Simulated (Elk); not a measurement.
## NbAgO3 in Elk: the effect of functional

Crystal: NbAgO3.

```xyz
5
Lattice="4.0240 0.0000 0.0000 0.0000 4.0240 0.0000 0.0000 0.0000 4.0240" Properties=species:S:1:pos:R:3 pbc="T T T"
Ag    2.0120    2.0120    2.0120
Nb    0.0000    0.0000    0.0000
O     0.0000    0.0000    2.0120
O     0.0000    2.0120    0.0000
O     2.0120    0.0000    0.0000
```

The cell comes from a database or a generator and needn't be the stable form of this composition.

Alike in all runs:

* Program: Elk 11.2.3 (patched build)
* Task: band structure
* Potentials or basis: APW+lo
* rgkmax: 8
* k mesh: 7 × 7 × 7
* Occupations: fermi-dirac, width 0.05 eV
* Spin: no spin polarisation

```csv
functional,gap on the mesh (eV)
PBEsol,1.40
LDA,1.38
TB-mBJ,?
```

What does the run with functional TB-mBJ give?

gap on the mesh 1.72 eV.

Caveats: this is a model potential without an energy functional, so only levels have meaning (some runs).

A k mesh can miss the band edges.

Time and hardware: 3 timed runs behind this (inputs of 5 atoms) needed 1.9 to 6.3 min of wall time each, on 8 threads of Intel Xeon at 2.5 GHz (Skylake/Cascade Lake). The hosts were shared with other jobs.
